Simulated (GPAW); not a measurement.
Wanted: an ASE script for a GPAW 26.7.0 run.

| Item | Value |
| --- | --- |
| Task | relaxation of cell and atoms |
| Functional | PBEsol |
| Potentials or basis | PAW data sets generated in the run's folder for this functional |
| Cutoff | 600 eV |
| Basis | pw |
| k mesh | 8 × 8 × 8 |
| Occupations | fermi-dirac, width 0.05 eV |
| Spin | no spin polarisation |
| Maxiter | 150 |
| Optimizer | LBFGS |
| Fmax | 0.02 eV/Å |
| Max steps | 100 |
| Convergence | density=1e-05 forces=0.0001 |

Crystal: InPd.

```
In Pd
1.0
     3.27188    0.00000    0.00000
     0.00000    3.27188    0.00000
     0.00000    0.00000    3.27188
In Pd
1 1
Direct
  0.00000 0.00000 0.00000
  0.50000 0.50000 0.50000
```

The cell comes from a database or a generator and needn't be the stable form of this composition.

These files were run (other wordings do the same):

run.py

```python
from ase import Atoms
from ase.filters import FrechetCellFilter
from ase.io import write
from ase.optimize import LBFGS
from gpaw import GPAW, PW, setup_paths

setup_paths.insert(0, '.')

atoms = Atoms(['In', 'Pd'],
              cell=[[3.27188478, 0.0, 0.0],
                    [0.0, 3.27188478, 0.0],
                    [0.0, 0.0, 3.27188478]],
              scaled_positions=[[0.0, 0.0, 0.0],
                                [0.5, 0.5, 0.5]],
              pbc=True)

calc = GPAW(mode=PW(600),
            xc='PBEsol',
            kpts={'size': (8, 8, 8), 'gamma': True},
            occupations={'name': 'fermi-dirac', 'width': 0.05},
            nbands=26,
            convergence={'density': 1e-05, 'forces': 0.0001},
            maxiter=150,
            txt='gpaw.txt')
atoms.calc = calc
opt = LBFGS(FrechetCellFilter(atoms), trajectory='relax.traj', logfile='-')
done = opt.run(fmax=0.02, steps=100)
calc.write('gs.gpw')
write('result.traj', atoms)
print('Converged:', done)
print('Cell:', atoms.cell.cellpar().round(4))
print('Volume:', round(atoms.get_volume(), 4))
print(atoms.get_scaled_positions().round(5))
```

Potentials or basis: PAW data sets generated in the run's folder for this functional, pw.

Run with:

```sh
$ gpaw-setup -f PBEsol In Pd
$ OMP_NUM_THREADS=1 python run.py
```

Results of the run:

```yaml
Relaxed_volume: 17.08 Å³/atom
Relaxed_cell: a = 3.245 Å, b = 3.245 Å, c = 3.245 Å, α = 90.00°, β = 90.00°, γ = 90.00°
Space_group_after_relaxing_to_0.05_Å: Pm-3m (No. 221)
Energy_gained_by_relaxing: 4.1 meV/atom
Ionic_steps: 3
Pressure_after_relaxing: 0.1 GPa
Band_gap_on_the_k_mesh: none (metal or under the smearing width)
```

Caveat: the real-space grid changes only in steps as the cell moves.

Wall time 81 s on 1 thread of Arm Neoverse N1, on a shared host, peak memory 0.19 GiB.
